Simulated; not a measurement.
**TiH₂: energy along a strain**

TiH₂, I4/mmm, a = 3.193 Å, c = 4.267 Å (as given, not relaxed at this level: -2.8 GPa). The structure is a COD entry; whether it is the stable form wasn't checked. The program: r2SCAN, PAW, 500 eV, Γ-centred 20×20×20 mesh on 3 atoms, Gaussian smearing 0.15 eV; no spin polarisation. Cell vectors (Å): -1.597 1.597 2.134; 1.597 -1.597 2.134; 1.597 1.597 -2.134. The cell is strained by x per cent times the pattern (0 0 0 1 0 0) in the order xx yy zz yz xz xy (engineering shears), with fractional coordinates held. y is the free energy over the start, V0 = 7.251 Å³/atom. Symmetry makes y even in x.

| x (%) | y (meV/atom) |
| --- | --- |
| -6.00 | ? |
| -3.00 | 0.69 |
| 0.00 | 0.00 |
| 0.75 | 0.04 |
| 1.50 | 0.16 |
| 2.25 | 0.37 |
| 3.75 | 1.14 |
| 4.50 | 1.73 |
| 5.25 | 2.49 |

Task: Fit y = c2 x² + c4 x⁴ to the other rows, get the stiffness along the pattern, and predict the missing energy.

Result: Least squares on the rows shown. y = 0.07066 x² + 0.0007181 x⁴. The clamped-ion stiffness p·C·p = 2 × 0.7066 eV × 160.2 / 7.251 Å³ = 31 GPa, which is C44 in these axes (second derivative at the start, which stands under stress). At x = -6.00 the fit asked for gives 3.47 meV/atom. The run gave 3.44 meV/atom, so the fit is 0.03 meV/atom too high, a small miss on the scale of the series.

Time and hardware: 9 of the runs behind this (r2SCAN single point; inputs of 3 atoms) needed 15 to 63 s of wall time each (median 51 s), on one thread of Arm Neoverse V2. Launch command: `dft run input.yaml --threads 1 --pin off --max-ram 2560MiB --backend cpu --events-out ev --progress --plain --runs-dir out`. The hosts were shared with other jobs. The program was a development build.
